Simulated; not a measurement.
A 6-atom cell of CaHCl (P4/nmm) from a materials database at its r2SCAN geometry, run in a PAW code at 2 levels of theory. No spin polarisation and no zero-point or thermal motion.

The DDH-PBE0 input:
```yaml
crystal:
  lattice:
    - [3.8054029087, 0.0, 0.0]
    - [0.0, 3.8054029087, 0.0]
    - [0.0, 0.0, 6.9117961266]
  atoms:
    - { symbol: Ca, position: [0.0, 0.5, 0.8085643787] }
    - { symbol: Ca, position: [0.5, 0.0, 0.1914356213] }
    - { symbol: H, position: [0.5, 0.5, 0.0] }
    - { symbol: H, position: [0.0, 0.0, 0.0] }
    - { symbol: Cl, position: [0.5, 0.0, 0.6531810896] }
    - { symbol: Cl, position: [0.0, 0.5, 0.3468189104] }
  host: atoms
kpoints:
  mp_grid: { grid: [4, 4, 2] }
  band_path:
    path:
      - [0.0, 0.0, 0.0]
      - [0.0, 0.5, 0.0]
      - [0.5, 0.5, 0.0]
      - [0.0, 0.0, 0.5]
      - [0.0, 0.5, 0.5]
      - [0.5, 0.5, 0.5]
      - [-0.041667, -0.041667, -0.5]
    npoints: 1
hamiltonian:
  xc:
    exchange: pbe
    correlation: pbe
    exx: { coeff: inverse_dielectric }
scf:
  occupations: { method: fixed }
  n_extra_bands: 5
output:
  forces: true
  stress: true
  eigenvalues: true
```

Main results, then, where recorded, the levels near the gap in eV from the Fermi energy (columns number the bands from 0), one row a point of the path (Γ, X, M, Z, R, A, A–Z (0.92)):
```
Crystal: 6 atoms, lattice volume = 100.090 Å³
Symmetry: 16 space group operations
Space group: P4/nmm (ITA 129)
```
```
ε∞ on k-mesh 4×4×2 of a primitive cell: xx 3.8113, yy 3.8113, zz 3.7830; 3/Tr ε∞, of that cell with its empty space = 0.2630294427555527
Basis set: ecut = 420 eV, 1967 PW (Γ)
Bands: 23, of which v1, the nominal top of the filled ones, is band 18 counted from 1 (17 counted from 0)
k-points: 12 of 32
Exchange kernel: α = 0.2630, full range, Wigner–Seitz truncation, v(0) = 7439.3373 eV·Å³, q-mesh 4×4×2
hybrid outer 1: dexx = +2.273e-2 eV, tail = 5.20e-5 eV
hybrid outer 2: dexx = +3.690e-6 eV, tail = 3.56e-8 eV, Δε = 1.87e-3 eV, ΔF = 4.86e-3 eV/Å
Free energy (F): -5838.048205 eV
Fermi energy:    3.993953 eV
--- Forces (eV/Å), atoms counted from 1 ---
  atom   1  Ca      0.00000      0.00000      0.03081
  atom   2  Ca      0.00000      0.00000    -0.03081
  atom   3  H       0.00000      0.00000      0.00000
  atom   4  H       0.00000      0.00000      0.00000
  atom   5  Cl      0.00000      0.00000      0.01388
  atom   6  Cl      0.00000      0.00000    -0.01388
--- Stress (GPa, compression-positive) ---
        0.378560       0.000000       0.000000
        0.000000       0.378560       0.000000
        0.000000       0.000000       0.309841
  P = ⅓ Tr σ = 0.3557 GPa (3.557 kbar)
```
```tsv
band_15	band_16	band_17	band_18	band_19	band_20
-1.867	-1.834	-0.020	6.235	7.015	7.639
-2.428	-0.585	-0.585	6.992	6.992	7.773
-2.774	-1.237	-1.237	6.293	6.293	9.706
-1.858	-0.645	0.000	5.809	6.655	7.710
-2.364	-1.076	-1.076	7.331	7.331	8.248
-2.906	-1.062	-1.062	7.379	7.379	8.950
-1.889	-0.658	-0.005	5.880	6.736	7.639
```

With DDH-PBE0 the gap is 5.81 eV and direct, at Z.

PBE0. Against the first input these blocks differ (the band path and keys that only write files left aside):
```yaml
hamiltonian:
  xc: pbe0
```
(crystal.host left out)

```
Basis set: ecut = 420 eV, 1967 PW (Γ)
Bands: 23, of which v1, the nominal top of the filled ones, is band 18 counted from 1 (17 counted from 0)
k-points: 12 of 32
Exchange kernel: α = 0.2500, full range, Wigner–Seitz truncation, v(0) = 7439.3373 eV·Å³, q-mesh 4×4×2
hybrid outer 1: dexx = +1.974e-2 eV, tail = 4.21e-5 eV
hybrid outer 2: dexx = +2.676e-6 eV, tail = 2.59e-8 eV, Δε = 1.64e-3 eV, ΔF = 4.24e-3 eV/Å
Free energy (F): -5837.817420 eV
Fermi energy:    4.047783 eV
--- Forces (eV/Å), atoms counted from 1 ---
  atom   1  Ca      0.00000      0.00000      0.03168
  atom   2  Ca      0.00000      0.00000    -0.03168
  atom   3  H       0.00000      0.00000      0.00000
  atom   4  H       0.00000      0.00000      0.00000
  atom   5  Cl      0.00000      0.00000      0.01420
  atom   6  Cl      0.00000      0.00000    -0.01420
--- Stress (GPa, compression-positive) ---
        0.404110       0.000000       0.000000
        0.000000       0.404110       0.000000
        0.000000       0.000000       0.336962
  P = ⅓ Tr σ = 0.3817 GPa (3.817 kbar)
```
```tsv
band_15	band_16	band_17	band_18	band_19	band_20
-1.851	-1.819	-0.021	6.129	6.906	7.527
-2.410	-0.576	-0.576	6.883	6.883	7.657
-2.754	-1.226	-1.226	6.194	6.194	9.575
-1.841	-0.633	0.000	5.708	6.558	7.596
-2.345	-1.064	-1.064	7.221	7.221	8.128
-2.886	-1.052	-1.052	7.276	7.276	8.839
-1.872	-0.646	-0.005	5.779	6.638	7.525
```

The PBE0 gap is direct at Z: 5.71 eV. The mean stress, +0.4 GPa, is small, and the program warns that its thresholds are loose for a hybrid's stress.

Totals of different functionals can't be compared.

The meshes of the hybrids are coarse, so their gaps aren't converged to the digits shown.

Time and hardware: 6 timed runs behind this (inputs of 6 atoms) needed 3.1 to 66 s of wall time each (median 32 s), on 2 threads of AMD EPYC 7R13 (Zen 3), plus one NVIDIA H100 GPU for 2 of the runs. Of these: PBE band structure, 3.1 s on 2 threads; PBE relaxation, 14 s on 2 threads; r2SCAN relaxation, 31 s on 2 threads; PBE0 single point, 66 s on one NVIDIA H100 GPU, with 2 threads. Each time covers all that its run computed. The machines were shared with other jobs. The program was a development build.
